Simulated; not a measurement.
How HfZn₂ stores the work of compression

These are results of DFT PBEsol, scalar-relativistic, plane waves, PAW, not measurements. Settings: 420 eV cutoff, 8×8×8 k-mesh, Gaussian smearing of 0.10 eV, no spin polarisation.

Reference structure (relaxed):

```yaml
crystal:
  lattice:
    - [0.00000, 3.61652, 3.61652]
    - [3.61652, 0.00000, 3.61652]
    - [3.61652, 3.61652, 0.00000]
  atoms:
    - { symbol: Hf, position: [0.50000, 0.50000, 0.50000] }
    - { symbol: Hf, position: [0.75000, 0.75000, 0.75000] }
    - { symbol: Zn, position: [0.12500, 0.12500, 0.12500] }
    - { symbol: Zn, position: [0.62500, 0.12500, 0.12500] }
    - { symbol: Zn, position: [0.12500, 0.12500, 0.62500] }
    - { symbol: Zn, position: [0.12500, 0.62500, 0.12500] }
```

Cell and atoms were relaxed at each target pressure within the start's symmetry (Fd-3m), at zero temperature; other phases can be more stable under pressure. H = E + PV with P the target; E is the free energy at the smearing used, whose derivative the pressure is, per atom and counted from zero pressure. The mesh named is that at zero pressure; some other pressures ran on another.

Spin–orbit coupling is left out, which can shift energies with elements as heavy as these.

| P (GPa) | V (Å³/atom) | E − E0 (meV) | H − H0 (meV) |
| --- | --- | --- | --- |
| 0 | 15.767 | 0.0 | 0.0 |
| 3 | 15.410 | 3.3 | 291.8 |
| 8 | 14.903 | 20.3 | 764.5 |
| 15 | 14.301 | 62.9 | 1401.8 |
| 30 | 13.332 | 194.3 | 2690.6 |
| 60 | 12.049 | 544.9 | 5057.1 |

Q: Thermodynamics gives dH/dP = V along a relaxed path. Integrate V over P by the trapezoid rule and compare with the computed enthalpies.

A: With 1 eV/Å³ = 160.22 GPa, each step adds the mean volume times ΔP / 160.22:
| P (GPa) | ∫V dP (meV) | H − H0 (meV) | difference (meV) |
| --- | --- | --- | --- |
| 3 | 291.9 | 291.8 | 0.1 |
| 8 | 764.9 | 764.5 | 0.4 |
| 15 | 1402.8 | 1401.8 | 1.0 |
| 30 | 2696.4 | 2690.6 | 5.8 |
| 60 | 5072.6 | 5057.1 | 15.5 |

V(P) curves upward, so the trapezoid rule runs high; integrating a smooth curve through the same points (P as a polynomial of degree 4 in ln V) puts that excess at about 12.8 meV at 60 GPa, against the 15.5 meV found. What is left comes from the shape of V(P) between points this far apart, and from the mesh, the smearing and the stress tolerance.

Q: At 60 GPa, how much of the enthalpy change is stored energy and how much is the PV term?

A: E rises by 545 meV/atom and PV is 60 × 12.049 / 160.22 = 4512 meV/atom, so PV makes 89 % of ΔH. So between rival structures at high pressure a small difference in volume can outweigh the difference in energy: 1 % of this volume is worth 45.1 meV/atom at this pressure.

Q: What bulk modulus do the lowest pressures give?

A: From the pressures that the runs reached, -2.94 GPa (16.166 Å³) and 3.00 GPa (15.410 Å³), B = −ΔP/Δln V = 5.94 / 0.0479 = 124 GPa, a mean over that range.

Timing: 7 of the runs behind this (inputs of 6 atoms) needed 41 to 87 s of wall time each (median 52 s), on one thread of Arm Neoverse V1. Of these: PBEsol cell relaxation, 71 s. Launch command: `dft run input.yaml --threads 1 --pin off --max-ram 2560MiB --backend cpu --events-out ev --progress --plain --runs-dir out`. The hosts were shared, and the program was a development build.
